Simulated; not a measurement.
**Charge transition levels of the S vacancy in Li₂S, term by term**

Method: DFT PBEsol, scalar-relativistic, plane waves, PAW. Settings: 420 eV cutoff, 2×2×2 k-mesh, shifted by half a step, Gaussian smearing of 0.01 eV, collinear spin in charge +1, -1 alone.

Host crystal, relaxed:

```cif
data_structure
_symmetry_space_group_name_H-M 'P 1'
_symmetry_Int_Tables_number 1
_cell_length_a 3.9986
_cell_length_b 3.9986
_cell_length_c 3.9986
_cell_angle_alpha 60.000
_cell_angle_beta 60.000
_cell_angle_gamma 60.000
_cell_volume 45.21
loop_
_atom_site_label
_atom_site_type_symbol
_atom_site_fract_x
_atom_site_fract_y
_atom_site_fract_z
_atom_site_occupancy
Li1 Li 0.75000 0.75000 0.75000 1
Li2 Li 0.25000 0.25000 0.25000 1
S1 S 0.00000 0.00000 0.00000 1
```

The S vacancy was set at (0.000, 0.000, 0.000) of the host cell, in a supercell of 48 sites (723 Å³), relaxed at fixed cell in each charge q. The host's Kohn–Sham gap is 3.20 eV and its static dielectric constant 7.5 (mean). For each charge: the supercell's free energy over the neutral one with q electrons exchanged at the valence band top, F(q) − F(0) + qE_v; the image-charge term; and the term that aligns the potential far from the defect with the host's.

```
 q F(q) − F(0) + qE_v (eV) image charge (eV) alignment (eV)
+2                   -3.683              1.243          -0.657
+1                   -1.969              0.311          -0.286
 0                    0.000              0.000           0.000
-1                    3.316              0.311           0.209
```

**Question.** Add the terms and find the levels between neighbouring charges, ε(q/q′) = [A(q′) − A(q)]/(q − q′), with and without the two corrections.

**Answer.** A(q): -3.097 eV for +2, -1.944 eV for +1, 0.000 eV for 0, 3.836 eV for -1.
```tsv
level	corrected (eV over E_v)	uncorrected (eV)
(+2/+1)	1.15	1.71
(+1/0)	1.94	1.97
(0/-1)	3.84	3.32
```

As a check, a point charge in a simple cubic cell of this volume has q²αe²/(2εL) = 0.305 q² eV (e² = 14.40 eV Å, α = 2.837, L = 8.98 Å); the shape of the real cell can change it somewhat. The term grows as q², so it pushes donor levels down and acceptor levels up. The program doubts the alignment for q = +2, +1, -1, so levels beside it are uncertain by about that term.

**Question.** Which of these charges is lowest with the Fermi level at the valence band top, at mid-gap and at the conduction band bottom?

**Answer.** The line A(q) + qE_F that lies lowest gives the charge: +2 at E_F = 0.00 eV, +1 at E_F = 1.60 eV, 0 at E_F = 3.20 eV. (0/-1) falls outside this Kohn–Sham gap, so the change of charge isn't reached within it; the real gap is usually wider and may hold a localised level, while a level that comes from a carrier in the host's bands only marks the band edge and moves with it. In charge -1 the cell has partly filled levels, from a carrier spread over the host's bands, a defect level that the small cell broadens into a band, or a degenerate defect level that the symmetric start can't split, so the levels beside it are doubtful. In charge -1 the extra carrier may sit in the host's bands, sampled away from their edge; a term of -0.63 eV would put the level beside it at that edge (it also undoes corrections that don't apply to a spread carrier) and isn't included above. Charges beyond those computed could lie lower near the band edges.

**Question.** The neutral defect forms at 4.68 eV with atoms taken from and returned to the elements. What are the formation energies at those three Fermi levels, and what share of sites would hold the defect at 1200 K with E_F at mid-gap, if the host still stood at that temperature?

**Answer.** E_f = E_f(0) + A(q) + qE_F = 1.58, 4.33, 4.68 eV. In the dilute limit the share is exp(−E_f/k_BT) = exp(−4.333/0.1034) = 6.3×10⁻¹⁹, leaving out degeneracy and vibrational entropy. This is the S-rich limit; a poorer supply of S lowers E_f, in a binary host by up to its heat of formation per S atom. The small cell and the narrow Kohn–Sham gap leave errors of tenths of an eV or more, which change the share by orders of magnitude.

Cost: 7 of the runs behind this took 2.1 to 65 s of wall time each (median 15 s), on 1 to 8 threads of Arm Neoverse V1 or Arm Neoverse V2 (where recorded). For example: PBEsol single point (48 atoms), 4.5 s on 4 threads; PBEsol relaxation (4 runs, 47 atoms), 15 to 65 s each on 4 threads. Launch command of the longest: `dft run input.yaml --threads 4 --pin off --max-ram 6144MiB --backend cpu --events-out ev --progress --plain --runs-dir out`. The times give a sense of scale, and aren't a controlled comparison. Some machines were shared, so the times are rough. The program was a development build.
